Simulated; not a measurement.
## SrAlSi: what symmetry allows forces and stress to be

```xyz
3
Lattice="4.4176 0.0425 0.0123 -2.1720 3.8471 0.0123 0.0139 0.0240 4.9716" Properties=species:S:1:pos:R:3 pbc="T T T"
Sr   -0.1753    0.1012    0.0000
Al    2.2523    1.3086    2.4981
Si    0.1824    2.5037    2.4981
```

Computed with DFT PBE, scalar-relativistic, plane waves, PAW.

Cutoff 420 eV; k points 10×10×8 on the computed 3-atom cell (Γ-centred); Gaussian smearing, width 0.10 eV; no spin polarisation.

This distorted cell has space group C2, with 2 operations.

Task: Without a calculation: in which directions can each atom feel a force?

Result: A force must be left unchanged by every operation that keeps its atom in place, so it lies in the space that those operations leave fixed. Atoms that the group maps onto each other feel forces of one size.
| atom | site symmetry | operations at the site | equivalent to atom | allowed force (Cartesian) |
| --- | --- | --- | --- | --- |
| Sr1 | 2 | 2 | 1 | along (0.87, -0.50, 0.00) |
| Al2 | 2 | 2 | 2 | along (0.87, -0.50, 0.00) |
| Si3 | 2 | 2 | 3 | along (0.87, -0.50, 0.00) |

That leaves 3 independent force components of 9, tied by 1 condition that the forces sum to zero, so 2 remain. A relaxation in this cell that keeps the symmetry moves the atoms in these directions alone.

Task: And the stress tensor?

Result: It must be invariant under the point group, which leaves 4 independent components. Linear relations between components hold in this frame.

Task: Do the computed values obey this?

Result: Yes. Forces (eV/Å):
```
Sr1  0.473 -0.273  0.000
Al2  0.747 -0.431  0.000
Si3 -1.220  0.704  0.000
```

Stress (GPa, compression positive, xx yy zz yz xz xy): -3.28 -6.47 -2.81 -0.23 -0.13 -2.76. The program imposes the same operations on density, forces and stress, so this confirms the analysis and is no independent test of the calculation.

Timing: the PBE single point behind this (3 atoms in its input) took 41 s of wall time on one thread (processor not recorded). The program was a development build.
